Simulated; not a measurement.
# Au$_{2}$S: how the free axis answers a strain

Au$_{2}$S, Pn-3m, a = 5.278 Å. The structure is a COD entry; whether it is the stable form wasn't checked. The program: r2SCAN, PAW, 500 eV, Γ-centred 6×6×6 mesh on 6 atoms, Gaussian smearing 0.02 eV; no spin polarisation. Series: biaxial strain in the a-b plane, c and atoms relaxed; x is the strain in per cent. y is the change of c in per cent of 5.278 Å.

| x (%) | y (%) |
| --- | --- |
| -3.0 | 5.48 |
| -2.0 | ? |
| -1.0 | 1.83 |
| 0.0 | 0.00 |
| 1.0 | -1.84 |
| 2.0 | -3.67 |
| 3.0 | -5.50 |

Problem. Fit y = c1 x + c2 x² to the other rows, say what c1 measures, and predict the missing y.

Solution. Least squares on the rows shown. y = −1.831 x − 0.001241 x². With no stress along c, c1 = −2C12/C11 = -1.831. At −2 the volume would not change at all; a value this near to it means that the crystal resists a change of volume much more than one of shape. At x = -2.0 the fit asked for gives 3.66 %. The run gave 3.65 %, so the fit is 0.01 % too high, a small miss on the scale of the series.

Spin–orbit coupling is left out, which can shift energies with elements as heavy as these.

Cost: 7 runs of about 19 core-minutes in all, on Intel Xeon Platinum 8375C (Ice Lake) (shared hosts).